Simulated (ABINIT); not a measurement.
The system is TlI.

```
Tl I
1.0
     4.19800    0.00000    0.00000
     0.00000    4.19800    0.00000
     0.00000    0.00000    4.19800
Tl I
1 1
Direct
  0.00000 0.00000 0.00000
  0.50000 0.50000 0.50000
```

Base run:

```yaml
Program: ABINIT 10.8.3 (patched build)
Functional: HSE06
Potentials_or_basis: SPMS NC PBE v1.0
Cutoff: 381 eV
k_mesh: 4 × 4 × 4
Occupations: fixed
Spin: no spin polarisation
```

Its results: band gap on the k mesh 2.11 eV, indirect (least direct gap 2.45 eV); pressure 0.2 GPa.

Problem. The run is repeated on the same cell with these changes: functional from HSE06 to PBEsol. What comes out?

Solution. Band gap on the k mesh 1.55 eV, indirect (least direct gap 1.83 eV); pressure -0.8 GPa.

HSE06 gives the wider gap, since exact exchange removes part of the self-interaction.

Caveats: the potentials were made for another functional, which shifts forces and pressure; spin-orbit coupling is left out, which as a rule narrows the gap of such compounds by several tenths of an eV; Libxc's HSE differs a little from that of other programs (some runs).

A k mesh can miss the band edges.

Wall time of the runs with 2 atoms in the input: PBEsol single point, 1.8 s; HSE06 single point, 3.1 min. They ran on 8 MPI ranks of Arm Neoverse V1. Launch command: `mpirun --bind-to none -np 8 abinit run.abi > log 2>&1`. This isn't a like-for-like benchmark. The hosts were shared with other jobs.
